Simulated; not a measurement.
Sensitivity of the gradients in Li2O with Ba replacing Li to the input

Cell: a supercell of Li2O (antifluorite type, Fm-3m) built from a refined structure from the COD, with the ions relaxed around the defect (PBE).

```
Ba Li O
1.0
     0.00000    4.61000    4.61000
     4.61000    0.00000    4.61000
     4.61000    4.61000    0.00000
Ba Li O
1 15 8
Direct
  0.12581 0.12581 0.12921
  0.12029 0.12029 0.63029
  0.12171 0.62988 0.12033
  0.11963 0.63009 0.62977
  0.62988 0.12171 0.12033
  0.63009 0.11963 0.62977
  0.62924 0.62924 0.11952
  0.62463 0.62463 0.62816
  0.37580 0.37580 0.37505
  0.39858 0.39858 0.85063
  0.40050 0.84883 0.39939
  0.39529 0.85298 0.85369
  0.84883 0.40050 0.39939
  0.85298 0.39529 0.85369
  0.85196 0.85196 0.39643
  0.87538 0.87538 0.87739
  0.98528 0.98528 0.98473
  0.98290 0.98290 0.55142
  0.98372 0.54949 0.98331
  0.99324 0.50128 0.50292
  0.54949 0.98372 0.98331
  0.50128 0.99324 0.50292
  0.50180 0.50180 0.99336
  0.50173 0.50173 0.50338
```

Atoms are numbered from 1 in the order listed; like atoms form one site, named after its first atom.

Reference run. Level of theory: DFT, PBE, plane waves and PAW, scalar-relativistic, collinear spin, 420 eV cutoff, Γ-centred 4×4×4 k-points, Fermi–Dirac smearing 0.01 eV. Start moments as typed (μB): 1 on each Ba, none on the rest.

Question: The input is changed as follows: `scf.initial_density.chi_scale`: not typed → 0.3; `hamiltonian.dispersion`: not typed → d3bjatm. What happens to V_zz (10²¹ V/m²) and η?

Answer: 

```tsv
site	atom	V_zz reference	η reference	V_zz changed	η changed
Ba	1	2.06	0.54	3.51	0.24
Li2	2	-0.097	0.86	-0.098	0.85
Li4	4	0.10	0.98	0.11	0.93
Li8	8	0.017	0.20	0.025	0.51
Li11	11	-0.32	0.70	-0.32	0.73
Li15	15	-0.31	0.67	-0.30	0.68
O17	17	-5.57	0.00	-5.50	0.01
O18	18	-5.71	0.02	-5.78	0.02
O19	19	-5.78	0.02	-5.77	0.03
O20	20	0.56	0.18	0.56	0.06
O23	23	0.49	0.01	0.48	0.05
O24	24	0.65	0.16	0.65	0.06
```

The largest change of V_zz along a kept axis is on Ba, from 2.06 to 3.51. In per cent, |V_zz| changes by +71 on Ba, -1 to +1 on O (all sites that start above 2). On Ba V_xx and V_yy change places (or their axes turn by over 50°), so the two values of η hide a larger change. The table leaves out 6 of the 18 sites, with |V_zz| up to 0.31; their tensors move by 0.01 at most along any direction. The statements above cover all sites. The dispersion term itself leaves the density as it is. Its pressure is 17 GPa, against 21 GPa in the reference run.

On the reference run: The defect repeats with the cell of 24 atoms, so it feels its images: sites between two images don't show the values beside a lone defect, and zeros or small values of η there can come from the images' arrangement. The centre was started off its lattice site, so that it could distort. The defect cell has no gap above 0.1 eV on its mesh, so the values can hang on the smearing and the k-mesh. Without spin–orbit coupling (the program notes it for Ba) the gradients can shift by some per cent, and by up to a factor of two, as the program warns. With these PAW files V_zz is typically within 2 to 3 % of all-electron values, but misses above 10 % occur on Li. The cell keeps the host's lattice, where the PBE pressure is 21 GPa. The run lost most of its start moments on Ba; a state with other moments may lie lower.

Cost: of two timed runs behind this (inputs of 24 atoms), the shorter took 3.4 min of wall time and the longer 9.1 min, on one thread of Arm Neoverse V1. Launch command: `dft run input.yaml --threads 1 --pin off --max-ram 3072MiB --backend cpu --events-out ev --progress --plain --runs-dir out`. The machines were shared, so the times are rough. The program was a development build.
